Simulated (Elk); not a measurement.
**Cr: single point with PBE**

Crystal: Cr.

```xyz
1
Lattice="-1.4844 1.4844 1.4844 1.4844 -1.4844 1.4844 1.4844 1.4844 -1.4844" Properties=species:S:1:pos:R:3 pbc="T T T"
Cr    0.0000    0.0000    0.0000
```

```
Program                    : Elk 11.2.3 (patched build)
Task                       : single point
Functional                 : PBE
Potentials or basis        : APW+lo converged
rgkmax                     : 10
k mesh                     : 12 × 12 × 12
Occupations                : fermi-dirac, width 0.05 eV
Spin                       : collinear spin, ferromagnetic start
Seed fields in the spheres : [3.0] a.u.
```

| Item | Value |
| --- | --- |
| Band gap on the k mesh | none (metal or under the smearing width) |
| Net moment | 0.00 μB per cell |
| Density of states at the Fermi level | 0.73 states/eV per cell |

Levels at points of the mesh, in eV from the Fermi level:
Spin up:
| k point | band 3 | band 4 | band 5 | band 6 | band 7 | band 8 | band 9 | band 10 | band 11 | band 12 |
| --- | --- | --- | --- | --- | --- | --- | --- | --- | --- | --- |
| (0.00, 0.00, 0.00) | -42.77 | -42.77 | -7.39 | -0.71 | -0.71 | -0.71 | 1.05 | 1.05 | 21.34 | 21.34 |
| (0.50, 0.00, 0.00) | -42.97 | -42.77 | -3.82 | -2.02 | 0.86 | 1.02 | 1.32 | 2.45 | 8.56 | 16.19 |
| (0.50, 0.50, 0.50) | -43.20 | -43.20 | -3.57 | -3.57 | 2.12 | 2.12 | 2.12 | 9.54 | 9.54 | 9.54 |
Spin down:
```
           k point  band 3  band 4  band 5  band 6  band 7  band 8  band 9  band 10  band 11  band 12
(0.00, 0.00, 0.00)  -42.77  -42.77   -7.39   -0.71   -0.71   -0.71    1.05     1.05    21.34    21.34
(0.50, 0.00, 0.00)  -42.97  -42.77   -3.82   -2.02    0.86    1.02    1.32     2.45     8.56    16.19
(0.50, 0.50, 0.50)  -43.20  -43.20   -3.57   -3.57    2.12    2.12    2.12     9.54     9.54     9.54
```

It took 99 s on 4 threads of Arm Neoverse V1, with other jobs on the host, peak memory 0.2 GiB.

Caveat: no other magnetic states were tried; the starting moments collapsed, and a magnetic state may lie lower.
